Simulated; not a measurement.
A plane-wave DFT run (scalar-relativistic PAW potentials unless the input names others): input and command.

```yaml
crystal:
  lattice:
    - [2.6697137336, 0.0, 0.0]
    - [0.0, 7.0076614623, 0.0]
    - [0.0, 0.0, 28.5904207119]
  atoms:
    - { symbol: O, position: [0.0, 0.0, 0.2623256256] }
    - { symbol: W, position: [0.0, 0.5, 0.3161710823] }
    - { symbol: W, position: [0.5, 0.0, 0.3161710823] }
    - { symbol: O, position: [0.5, 0.2803169763, 0.3161710823] }
    - { symbol: O, position: [0.5, 0.7196830237, 0.3161710823] }
    - { symbol: O, position: [0.0, 0.0, 0.3700165389] }
    - { symbol: O, position: [0.0, 0.5, 0.3848782374] }
    - { symbol: W, position: [0.0, 0.0, 0.4387236941] }
    - { symbol: W, position: [0.5, 0.5, 0.4387236941] }
    - { symbol: O, position: [0.5, 0.7803169763, 0.4387236941] }
    - { symbol: O, position: [0.5, 0.2196830237, 0.4387236941] }
    - { symbol: O, position: [0.0, 0.5, 0.4925691507] }
    - { symbol: O, position: [0.0, 0.0, 0.5074308493] }
    - { symbol: W, position: [0.0, 0.5, 0.5612763059] }
    - { symbol: W, position: [0.5, 0.0, 0.5612763059] }
    - { symbol: O, position: [0.5, 0.2803169763, 0.5612763059] }
    - { symbol: O, position: [0.5, 0.7196830237, 0.5612763059] }
    - { symbol: O, position: [0.0, 0.0, 0.6151217626] }
    - { symbol: O, position: [0.0, 0.5, 0.6299834611] }
    - { symbol: W, position: [0.0, 0.0, 0.6838289177] }
    - { symbol: W, position: [0.5, 0.5, 0.6838289177] }
    - { symbol: O, position: [0.5, 0.7803169763, 0.6838289177] }
    - { symbol: O, position: [0.5, 0.2196830237, 0.6838289177] }
    - { symbol: O, position: [0.0, 0.5, 0.7376743744] }
basis:
  ecutwfc: "520 ev"
kpoints:
  mp_grid: { grid: [13, 5, 1] }
hamiltonian:
  xc: pbesol
scf:
  occupations: { method: gaussian, width: 0.1 }
  max_iter: 80
output:
  forces: true
  eigenvalues: true
  stress: true
efield:
  axis: 3
  dipole_correction: true
  ramp_width: 0.04
```

```bash
dft run input.yaml --threads 2 --pin off --max-ram 5120MiB --backend cpu --events-out ev --progress --plain --runs-dir out
```

Will this input run?

The program refuses it, because of a cutoff in the wrong unit (basis.ecutwfc: 420 → "520 ev"). With the sound run's settings it is accepted.

Abridged log:
```
Error: YAML parse error: error: line 32 column 12: unknown unit factor `ev` — a unit is read by its exact case: `eV` is a unit here, `ev` is not
  --> <input>:32:12
   |
30 |     - { symbol: O, position: [0.0, 0.5, 0.7376743744] }
31 | basis:
32 |   ecutwfc: "520 ev"
   |            ^ unknown unit factor `ev` — a unit is read by its exact case: `eV` is a unit here, `ev` is not
33 | kpoints:
34 |   mp_grid: { grid: [13, 5, 1] }
   |
```